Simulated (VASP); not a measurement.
# InHg (R-3m) in VASP: further runs

The runs below take InHg through single point, with PBE.

Program: VASP 6.6.1. These are calculated values, not measurements. Logs are shortened: lines on timing, memory, paths and dates and some standing lists are left out, and cuts for length are marked.

### 1 The crystal as given

It takes space group R-3m (No. 166, trigonal). Conventional cell: a = 3.767 Å, b = 3.767 Å, c = 13.340 Å, α = 90.00°, β = 90.00°, γ = 120.00°. In (site symmetry -3m) has 6 Hg at 3.11 Å as nearest neighbours. Around Hg (site symmetry -3m) lie 6 In at 3.11 Å.

### 2 Single point, PBE

Input file INCAR:

```
SYSTEM = InHg
PREC = Accurate
ENCUT = 520
EDIFF = 1E-6
ISMEAR = 0
SIGMA = 0.1
LREAL = .False.
LASPH = .True.
NELM = 100
ALGO = Fast
ISIF = 2
LWAVE = .False.
LCHARG = .False.
GGA = PE
NBANDS = 20
```

Input file KPOINTS:

```
regular mesh
0
Gamma
  15 15 15
  0 0 0
```

Input file POSCAR:

```
InHg
1.0
    1.8836232947      1.0875104162      4.4465539360
   -1.8836232947      1.0875104162      4.4465539360
    0.0000000000     -2.1750208324      4.4465539360
In Hg
1 1
Direct
    0.5000000000      0.5000000000      0.5000000000
    0.0000000000      0.0000000000      0.0000000000
```

Potentials or basis: VASP PAW PBE potentials, release 64 (In_d, Hg).

Started as:

```sh
$ cat potpaw_PBE.64/In_d/POTCAR potpaw_PBE.64/Hg/POTCAR > POTCAR
$ mpirun -np 1 vasp_std > vasp.out
```

OUTCAR:

```text
SYSTEM = InHg
   PREC = Accurate
   ENCUT = 520
   EDIFF = 1E-6
   ISMEAR = 0
   LREAL = .False.
   LASPH = .True.
   NELM = 100
   ISIF = 2
   GGA = PE

 ion  position               nearest neighbor table
   1  0.500  0.500  0.500-   2 3.11   2 3.11   2 3.11   2 3.11   2 3.11   2 3.11
   2  0.000  0.000  0.000-   1 3.11   1 3.11   1 3.11   1 3.11   1 3.11   1 3.11

  LATTYP: Found a trigonal (rhomboedric) cell.
 ALAT       =     4.9500058108
 COS(alpha) =     0.7103945813

  Lattice vectors:

 A1 = (   1.8836232947,   1.0875104162,   4.4465539360)
 A2 = (  -1.8836232947,   1.0875104162,   4.4465539360)
 A3 = (   0.0000000000,  -2.1750208324,   4.4465539360)

Analysis of symmetry for initial positions (statically):
=====================================================================
 Subroutine PRICEL returns:
 Original cell was already a primitive cell.

 Routine SETGRP: Setting up the symmetry group for a
 trigonal (rhombohedral) supercell.

 Subroutine GETGRP returns: Found 12 space group operations
 (whereof 12 operations were pure point group operations)
 out of a pool of 12 trial point group operations.

The static configuration has the point symmetry D_3d.

Analysis of symmetry for dynamics (positions and initial velocities):
=====================================================================
 Subroutine PRICEL returns:
 Original cell was already a primitive cell.

 Routine SETGRP: Setting up the symmetry group for a
 trigonal (rhombohedral) supercell.

 Subroutine GETGRP returns: Found 12 space group operations
 (whereof 12 operations were pure point group operations)
 out of a pool of 12 trial point group operations.

The dynamic configuration has the point symmetry D_3d.

 Subroutine INISYM returns: Found 12 space group operations
 (whereof 12 operations are pure point group operations),
 and found     1 'primitive' translations

----------------------------------------------------------------------------------------

                                     Primitive cell

  volume of cell :      54.6515

  direct lattice vectors                    reciprocal lattice vectors
     1.883623295  1.087510416  4.446553936     0.265445857  0.153255237  0.074964419
    -1.883623295  1.087510416  4.446553936    -0.265445857  0.153255237  0.074964419
     0.000000000 -2.175020832  4.446553936     0.000000000 -0.306510474  0.074964419

  length of vectors
     4.950005811  4.950005811  4.950005811     0.315544505  0.315544505  0.315544505

[... 79 lines left out ...]
   NELM   =    100;   NELMIN=  2; NELMDL= -5     # of ELM steps
   EDIFF  = 0.1E-05   stopping-criterion for ELM
   LREAL  =      F    real-space projection
   EDIFFG = 0.1E-04   stopping-criterion for IOM
   NSW    =      0    number of steps for IOM
   IBRION =     -1    ionic relax: 0-MD 1-quasi-New 2-CG
   NFREE  =      0    steps in history (QN), initial steepest desc. (CG)
   ISIF   =      2    stress and relaxation
   ISYM   =      2    0-nonsym 1-usesym 2-fastsym
   POTIM  = 0.5000    time-step for ionic-motion
   TEBEG  =    0.0;   TEEND  =   0.0 temperature during run
   PSTRESS=    0.0 pullay stress
   NELECT =      25.0000    total number of electrons
   NUPDOWN=      -1.0000    fix difference up-down
   EMIN   =  10.00;   EMAX   =-10.00  energy-range for DOS
   EFERMI =   0.00;   METHOD = LEGACY
   ISMEAR =     0;   SIGMA  =   0.10  broadening in eV -4-tet -1-fermi 0-gaus
   EFERMI_NEDOS =   21; number of points for ismear=-14 and -15
   IALGO  =     68    algorithm
   IMIX   =      4    mixing-type and parameters
     AMIX     =   0.40;   BMIX     =  1.00
     AMIX_MAG =   1.60;   BMIX_MAG =  1.00
  volume/ion in A,a.u.               =      27.33       184.40
  Fermi-wavevector in a.u.,A,eV,Ry     =   1.261404  2.383707 21.648761  1.591139
  Thomas-Fermi vector in A             =   2.394864
   LORBIT       =      0    0 simple, 1 ext, 2 COOP (PROOUT), +10 PAW based schemes
   GGA     = PE    functional components
   LHFCALC =     F    Hartree Fock is set to
   AEXX    =    0.0000 exact exchange contribution
   IVDW    =     0    specifies the selected vdW correction
   LEPSILON=     F    determine dielectric tensor
   LRPA    =     F    only Hartree local field effects (RPA)
 non-spin polarized calculation
 RMM-DIIS sequential band-by-band and
 Gauss-broadening in eV      SIGMA  =   0.10
  energy-cutoff  :      520.00
  volume of cell :       54.65
 maximum number of plane-waves:      1487
 NGX is ok and might be reduce to    40
   NGX = 19   NGY = 19   NGZ = 19

 number of electron      25.0000002 magnetization

 Free energy of the ion-electron system (eV)
  ---------------------------------------------------
  ext. energy  EPLUGINS =         0.00000000
  ---------------------------------------------------
  free energy    TOTEN  =        -2.75451825 eV

  energy without entropy =       -2.74996255  energy(sigma->0) =       -2.75224040

 E-fermi :   4.5213     XC(G=0): -10.0307

 val. band max:        4.5185817701   @ k =  -0.2667  -0.2667   0.0667
 cond. band min:       4.5336647971   @ k =  -0.4000  -0.4667   0.2667
 fundamental gap:      0.0150830269
 Fermi energy:         4.5212788974

 k-point     1 :       0.0000    0.0000    0.0000
  band No.  band energies     occupation
      1     -10.0789      2.00000
      2     -10.0781      2.00000
      3     -10.0781      2.00000
      4     -10.0192      2.00000
      5     -10.0192      2.00000
      6      -4.3843      2.00000
[... 541 lines left out ...]
     19      14.7051      0.00000
     20      16.0673      0.00000

 [... further k-points ...]

------------------------ aborting loop because EDIFF is reached ----------------------------------------

  FORCE on cell =-STRESS in cart. coord.  units (eV):
  Direction    XX          YY          ZZ          XY          YZ          ZX
  --------------------------------------------------------------------------------------
  -------------------------------------------------------------------------------------
  Total       -0.0051046     -0.0051046      0.0033349      0.0000000     -0.0000000      0.0000000
  in kB       -0.1496484     -0.1496484      0.0977666      0.0000000     -0.0000000      0.0000000
  external PRESSURE =      -0.0671767 kB  Pullay stress =       0.0000000 kB

 VOLUME and BASIS-vectors are now :
 -----------------------------------------------------------------------------
  energy-cutoff  :      520.00
  volume of cell :       54.65
      direct lattice vectors                 reciprocal lattice vectors
     1.883623295  1.087510416  4.446553936     0.265445857  0.153255237  0.074964419
    -1.883623295  1.087510416  4.446553936    -0.265445857  0.153255237  0.074964419
     0.000000000 -2.175020832  4.446553936     0.000000000 -0.306510474  0.074964419

 POSITION                                       TOTAL-FORCE (eV/Angst)
 -----------------------------------------------------------------------------------
      0.00000      0.00000      6.66983        -0.000000      0.000000      0.000000
      0.00000      0.00000      0.00000         0.000000      0.000000      0.000000
 -----------------------------------------------------------------------------------
    total drift:                               -0.000000      0.000000     -0.000000

  FREE ENERGIE OF THE ION-ELECTRON SYSTEM (eV)
  ---------------------------------------------------
  free  energy   TOTEN  =        -2.7545182532 eV

  energy  without entropy=       -2.7499625454  energy(sigma->0) =       -2.75224040
```

stdout:

```text
POSCAR found type information on POSCAR InHg
 POSCAR found :  2 types and       2 ions
 scaLAPACK will be used
 LDA part: xc-table for (Slater+PW92), standard interpolation
 POSCAR, INCAR and KPOINTS ok, starting setup
 FFT: planning ... GRIDC
 FFT: planning ... GRID_SOFT
 FFT: planning ... GRID
 WAVECAR not read
 entering main loop
WARNING in EDDRMM: call to ZHEGV failed, returncode =   8  4     18
WARNING in EDDRMM: call to ZHEGV failed, returncode =   6  3     18
WARNING in EDDRMM: call to ZHEGV failed, returncode =   8  4     19
WARNING in EDDRMM: call to ZHEGV failed, returncode =   6  3     18
WARNING in EDDRMM: call to ZHEGV failed, returncode =   6  3     19
WARNING in EDDRMM: call to ZHEGV failed, returncode =   8  4     20
```

Run time: 7.6 min. Hardware: 1 thread of AMD EPYC 9R14 (Zen 4), shared host; peak memory 0.51 GiB.

What came out:

* Free energy: -2.7545 eV
* Pressure: 0.0 GPa
* Band gap on the k mesh: none (metal or under the smearing width)

The run has no spin-orbit coupling, so splittings on Hg are missing.

### 3 Single point, PBE

Input file INCAR:

```
PREC = Accurate
ENCUT = 520
EDIFF = 1E-6
ISMEAR = 0
SIGMA = 0.1
LREAL = F
LASPH = T
NELM = 100
ALGO = Fast
ISIF = 2
LWAVE = F
LCHARG = F
GGA = PE
NBANDS = 20
```

Input file KPOINTS:

```
Automatic mesh
0
Gamma
  15 15 15
```

POSCAR is that of step 2.

Potentials or basis: VASP PAW PBE potentials, release 64 (In_d, Hg).

Started as:

```sh
$ cat potpaw_PBE.64/In_d/POTCAR potpaw_PBE.64/Hg/POTCAR > POTCAR
$ mpirun -np 1 vasp_std > vasp.out
```

Run time: 10 min. Hardware: 1 thread of Intel Xeon Platinum 8488C (Sapphire Rapids), shared host; peak memory 0.55 GiB.

Results (log left out):

```yaml
Free_energy: -2.7545 eV
Pressure: 0.0 GPa
Band_gap_on_the_k_mesh: none (metal or under the smearing width)
```

Levels at points of the mesh, in eV from the Fermi level:
| k point | band 9 | band 10 | band 11 | band 12 | band 13 | band 14 | band 15 | band 16 |
| --- | --- | --- | --- | --- | --- | --- | --- | --- |
| (0.00, 0.00, 0.00) | -6.96 | -6.82 | -6.82 | -0.51 | 0.45 | 5.61 | 5.61 | 9.31 |

The run has no spin-orbit coupling, so splittings on Hg are missing.
